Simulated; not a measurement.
A field-response calculation (clamped ions) of Mg2SnO4 (Fd-3m) from a database structure with the program, at the level r2SCAN. The geometry is the r2SCAN minimum.

Input file:
```yaml
crystal:
  lattice:
    - [0.0, 4.2859073689, 4.2859073689]
    - [4.2859073689, 0.0, 4.2859073689]
    - [4.2859073689, 4.2859073689, 0.0]
  atoms:
    - { symbol: Mg, position: [0.625, 0.625, 0.125] }
    - { symbol: Mg, position: [0.625, 0.625, 0.625] }
    - { symbol: Mg, position: [0.125, 0.625, 0.625] }
    - { symbol: Mg, position: [0.625, 0.125, 0.625] }
    - { symbol: Sn, position: [0.25, 0.25, 0.25] }
    - { symbol: Sn, position: [0.0, 0.0, 0.0] }
    - { symbol: O, position: [0.3825746684, 0.8522759949, 0.3825746684] }
    - { symbol: O, position: [0.8522759949, 0.3825746684, 0.3825746684] }
    - { symbol: O, position: [0.3825746684, 0.3825746684, 0.3825746684] }
    - { symbol: O, position: [0.8674253316, 0.8674253316, 0.3977240051] }
    - { symbol: O, position: [0.3825746684, 0.3825746684, 0.8522759949] }
    - { symbol: O, position: [0.8674253316, 0.3977240051, 0.8674253316] }
    - { symbol: O, position: [0.3977240051, 0.8674253316, 0.8674253316] }
    - { symbol: O, position: [0.8674253316, 0.8674253316, 0.8674253316] }
kpoints:
  mp_grid: { grid: [4, 4, 4] }
hamiltonian:
  xc: r2scan
scf:
  occupations: { method: fixed }
dielectric: {}
```

Task: It ran on 1 × NVIDIA H100 80GB HBM3 with 2 threads of AMD EPYC 7R13 Processor (Zen 3), with other jobs on the host, load about 3.8 per core. About how long did it take, and how much host memory at the peak?

Result: About 84 s, with a peak of 3.7 GiB.

Task: What does the program print?

Result: Output, abridged:
```
Functional definition: r2SCAN
  parameter k0 = 0.174
  parameter k1 = 0.065
  parameter a1 = 4.9479
  exchange = r2scan_x(k0 = k0, k1 = k1, a1 = a1)
  correlation = r2scan_c
Crystal: 14 atoms, lattice volume = 157.456 Å³
Basis set: ecut = 500 eV, 4015 PW (Γ)
Bands: 72, of which v1, the nominal top of the filled ones, is band 58 counted from 1 (57 counted from 0)
Symmetry: 48 space group operations
k-points: 13 of 64 (irreducible under 8 space group operations, time reversal used)
SCF 1 converged in 9 iterations: F = -24345.396656 eV  dr2 = 9.39e-12
SCF 1 converged in 5 iterations: F = -24344.079465 eV  dr2 = 8.63e-8
Free energy (F): -24345.396656 eV
Fermi energy:    7.132423 eV
--- Band table (eV; the first three rows and the last of 13) ---
  k-point 0: bands = […, 6.7672, 6.7672, 6.7672, 7.1324, 7.1324, 7.1324, 9.8605, 11.9843, 14.2471, 14.2471, …]
  k-point 1: bands = […, 6.4295, 6.6656, 6.7641, 6.7641, 7.0626, 7.0626, 10.7288, 12.2473, 14.4959, 14.4959, …]
  k-point 2: bands = […, 6.4072, 6.4508, 6.8741, 6.8741, 6.8923, 6.8923, 11.7166, 12.0230, 14.7452, 14.7452, …]
  k-point 12: bands = […, 6.3082, 6.3082, 6.6711, 6.6711, 6.6839, 6.6839, 12.3247, 12.3247, 14.5918, 14.5918, …]
--- Dielectric response (ions clamped): 3 representative field directions + reference, inside a basis on a mesh of 64 k-points ---
  ε∞ (high-frequency dielectric tensor):
        3.510672     0.000000     0.000000
        0.000000     3.510672     0.000000
        0.000000     0.000000     3.510672
  Born effective charges Z* (e; rows j = field, columns β = displacement):
    site 0:
         2.19351   -0.19279    0.19279
        -0.19279    2.19351    0.19279
         0.19279    0.19279    2.19351
    site 1:
         2.19351   -0.19279   -0.19279
        -0.19279    2.19351   -0.19279
        -0.19279   -0.19279    2.19351
    site 2:
         2.19351    0.19279    0.19279
         0.19279    2.19351   -0.19279
         0.19279   -0.19279    2.19351
    site 3:
         2.19351    0.19279   -0.19279
         0.19279    2.19351    0.19279
        -0.19279    0.19279    2.19351
    site 4:
         3.35059    0.00000    0.00000
         0.00000    3.35059    0.00000
         0.00000    0.00000    3.35059
    site 5:
         3.35059    0.00000    0.00000
         0.00000    3.35059    0.00000
         0.00000    0.00000    3.35059
    site 6:
        -1.93440    0.25014   -0.25014
         0.25014   -1.93440    0.25014
        -0.25014    0.25014   -1.93440
    site 7:
        -1.93440    0.25014    0.25014
         0.25014   -1.93440   -0.25014
         0.25014   -0.25014   -1.93440
    site 8:
        -1.93440   -0.25014   -0.25014
        -0.25014   -1.93440   -0.25014
        -0.25014   -0.25014   -1.93440
    site 9:
        -1.93440   -0.25014    0.25014
        -0.25014   -1.93440    0.25014
         0.25014    0.25014   -1.93440
    site 10:
        -1.93440   -0.25014    0.25014
        -0.25014   -1.93440    0.25014
         0.25014    0.25014   -1.93440
    site 11:
        -1.93440    0.25014   -0.25014
         0.25014   -1.93440    0.25014
        -0.25014    0.25014   -1.93440
    site 12:
        -1.93440    0.25014    0.25014
         0.25014   -1.93440   -0.25014
         0.25014   -0.25014   -1.93440
    site 13:
        -1.93440   -0.25014   -0.25014
        -0.25014   -1.93440   -0.25014
        -0.25014   -0.25014   -1.93440
  ε∞ is read to err by 2.0e-2, Z* by 1.7e-2 e
```
Iteration counts and the last digits belong to this one run.

The rows of the band table are 0: (0, 0, 0) = Γ, 1: (0, 0, 1/4), 2: (0, 0, -1/2) = L, 12: (-1/2, 1/4, -1/4) = W.

ε∞: 3.51 in all directions. Born charges, averaged over directions: Mg +2.19, Sn +3.35, O -1.93 e. The program notes that the ground state's band table doesn't vouch for all the bands that the response reads.

(Simulation; spin polarisation is off.)

Spin-orbit coupling is left out, which matters wherever the heavy atoms make up the band edges.
